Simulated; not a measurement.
**Migration of Cu in AlInSb$_{2}$**

Level of theory: DFT PBEsol, scalar-relativistic, plane waves, PAW. Run with 420 eV cutoff, 3×3×3 k-mesh, Gaussian smearing of 0.02 eV, no spin polarisation.

Host crystal, relaxed:

```
Al In Sb
1.0
     4.47755    0.00000    0.00000
     0.00000    4.47755    0.00000
     0.00000    0.00000    6.33070
Al In Sb
1 1 2
Direct
  0.00000 0.00000 0.00000
  0.50000 0.50000 0.50000
  0.00000 0.50000 0.23349
  0.50000 0.00000 0.76651
```

In a supercell of 16 host sites, interstitial Cu hops to an equivalent place, moving 1.06 Å between the relaxed ends. Climbing-image nudged elastic band at fixed cell with images 0 (start) to 6 (end), the path measured over all atoms, converged to 0.05 eV/Å; the order of the saddle wasn't checked, and the small cell leaves errors of about a tenth of an eV.

Supercell rows in host cell vectors: -1 -1 -1; 1 -1 1; -1 1 1. Cu was set at (0.000, 0.000, 0.500) of the host cell.

At the relaxed start Cu has 1 Al at 2.63 Å, 2 Sb at 2.73 Å, 1 Sb at 2.75 Å, 2 In at 2.91 Å, 1 Sb at 3.19 Å.

A cell with an odd number of electrons and no spin polarisation is a metal by construction and may be lower with spin. Spin-orbit coupling is left out, which matters for the bands and energies of heavy elements.

Task: What barrier does the band give, and what surrounds the atom at the top?

Result: 0.02 eV at image 3, where Cu has 1 Al at 2.60 Å, 2 Sb at 2.73 Å, 2 Sb at 2.89 Å.

Cost: 1 run of about 29 core-minutes, on Arm Neoverse V2 (shared hosts).